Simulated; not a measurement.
NaAlSi single point

Input file of the program:

```yaml
crystal:
  lattice:
    - [4.15607, 0.0, 0.0]
    - [0.0, 4.15607, 0.0]
    - [0.0, 0.0, 7.416599]
  atoms:
    - { symbol: Al, position: [0.75, 0.25, 0.0] }
    - { symbol: Al, position: [0.25, 0.75, 0.0] }
    - { symbol: Si, position: [0.25, 0.25, 0.223] }
    - { symbol: Si, position: [0.75, 0.75, 0.777] }
    - { symbol: Na, position: [0.25, 0.25, 0.622] }
    - { symbol: Na, position: [0.75, 0.75, 0.378] }
  symmetry: { tolerance: 0.0003 }
kpoints:
  mp_grid: { grid: [6, 6, 4], shift: [0, 0, 0] }
  band_path:
    path:
      - [0.0, 0.0, 0.0]
      - [0.0, 0.5, 0.0]
      - [0.5, 0.5, 0.0]
      - [0.0, 0.0, 0.0]
      - [0.0, 0.0, 0.5]
      - [0.0, 0.5, 0.5]
      - [0.5, 0.5, 0.5]
      - [0.0, 0.0, 0.5]
      - [0.0, 0.5, 0.0]
      - [0.0, 0.5, 0.5]
      - [0.5, 0.5, 0.0]
    npoints: 6
magnetization:
  spin_polarized: false
scf:
  occupations: { method: fermi_dirac, width: 0.047 }
  lower_state_search: "off"
  max_iter: 200
hamiltonian:
  pseudopotentials: { kind: paw }
  xc: r2scan
basis:
  ecutwfc: 500
  fft_grid_basis: typed
output:
  forces: true
  stress: true
  eigenvalues: true
  bader: true
  populations: true
  elf: true
  write_potential: true
  volumetric_format: npy
  dos:
    e_range: [-12, 8]
    de: 0.05
    projected: { site_lists: { Al: [Al], Na: [Na], Si: [Si] } }
checkpoint:
  read: saved_state
```

The run starts from an earlier solution of this cell. 

Output (shortened):

```
Pseudopotentials: kind: paw
Pseudopotential: Al, paw, valence charge 3, recommended cutoff 500 eV (meta_gga), Al.paw
Pseudopotential: Si, paw, valence charge 4, recommended cutoff 500 eV (meta_gga), Si.paw
Pseudopotential: Na, paw, valence charge 9, recommended cutoff 500 eV (meta_gga), Na.paw
Functional definition: r2SCAN
  exchange = r2scan_x(k0 = k0, k1 = k1, a1 = a1)
  correlation = r2scan_c
Crystal: 6 atoms, lattice volume = 128.106 Å³
Basis set: ecut = 500 eV, 3275 PW (Γ), exchange–correlation on 128×128×240 points (64 copies of the dense FFT grid, shifted against one another)
Bands: 22, of which v1, the nominal top of the filled ones, is band 16 counted from 1 (15 counted from 0)
Symmetry: 16 space group operations
Space group: P4/nmm (ITA 129), of the structure as read, at distance tolerance 1.5e-3 Å
k-points: 30 of 144
Initial density: read from a saved state, or passed on in memory by an earlier SCF of this step, an earlier step, the calling program or the single point that the run made first
Functional: x = r2scan, c = r2scan; τ floored in thin density (d = 2e-4 eV/Å³)
SCF iter   1: F=-5336.8243 eV  Δρ=1.33e-3  dr2=5.81e-3  dr2_τ=1.19e-4
SCF iter   2: F=-5336.8269 eV  Δρ=7.59e-4  dr2=1.12e-3  dr2_τ=2.82e-5
SCF iter   3: F=-5336.8272 eV  Δρ=2.20e-4  dr2=8.15e-5  dr2_τ=8.23e-7
SCF iter   4: F=-5336.8272 eV  Δρ=3.18e-5  dr2=2.70e-6  dr2_τ=6.20e-8
SCF iter   5: F=-5336.8272 eV  Δρ=9.15e-6  dr2=1.36e-7  dr2_τ=1.88e-9
SCF iter   6: F=-5336.8272 eV  Δρ=3.70e-6  dr2=1.16e-8  dr2_τ=2.39e-10
Free energy (F): -5336.8272 eV
Harris-Foulkes:  -5336.8272 eV  (|F-HF|=6.40e-9)
Internal energy: -5336.8204 eV  (E = F + TS)
E sigma→0 (E₀):  -5336.8238 eV
Entropy (-TS):   -0.0068 eV (-1.125 meV/atom)
Fermi energy:    5.4460 eV
--- Per-component energies (eV) ---
  E_band       = -428.0247
  E_kinetic    = 363.8991
  E_local      = -2899.8510  (includes V_loc(G=0)·N_el)
  E_nonlocal   = 300.3830
  E_hartree    = 1088.4288
  E_xc         = -247.5986
  E_vxc        = -268.4105  (∫ρ·V_xc dr)
  E_paw        = -2519.9065  (= ΣΔE_a)
  E_vpaw       = -116.6554  (= ΣTr[D̂ρ^β])
  E_aug_tail   = 0.0000  (compensation charges beyond the density's cutoff)
  E_vtau       = 15.7492  (kinetic-family band-sum trace: ∫τ·v_τ [+ j·A + Jᵃ·Aᵃ] dr)
  E_ewald      = -1421.8495
  E_core_change = -0.3256  (= ΣΔE_core)
  E_smearing   = -0.0068  (= −TS)
--- Forces (eV/Å), atoms counted from 1 ---
  atom   1  Al     0.0000     0.0000     0.0000
  atom   2  Al     0.0000     0.0000     0.0000
  atom   3  Si     0.0000     0.0000    -1.2849
  atom   4  Si     0.0000     0.0000     1.2849
  atom   5  Na     0.0000     0.0000     0.3892
  atom   6  Na     0.0000     0.0000    -0.3892
--- Stress (GPa, compression-positive) ---
       -2.5143       0.0000       0.0000
        0.0000      -2.5143       0.0000
        0.0000       0.0000      -4.5892
  P = ⅓ Tr σ = -3.2059 GPa (-32.059 kbar)
--- Löwdin populations: 6 sites ---
  site symbol       q [e]
     0     Al      2.8133
     1     Al      2.8133
     2     Si      4.7671
     3     Si      4.7671
     4     Na      8.3286
     5     Na      8.3286
  spilling = 0.0057 (of n_electrons = 32.0000)
```

Origin: a database entry at a rescaled volume.

Run time: the run behind this (6 atoms in its input) took 65 s on one thread (processor not recorded). The program was a development build.
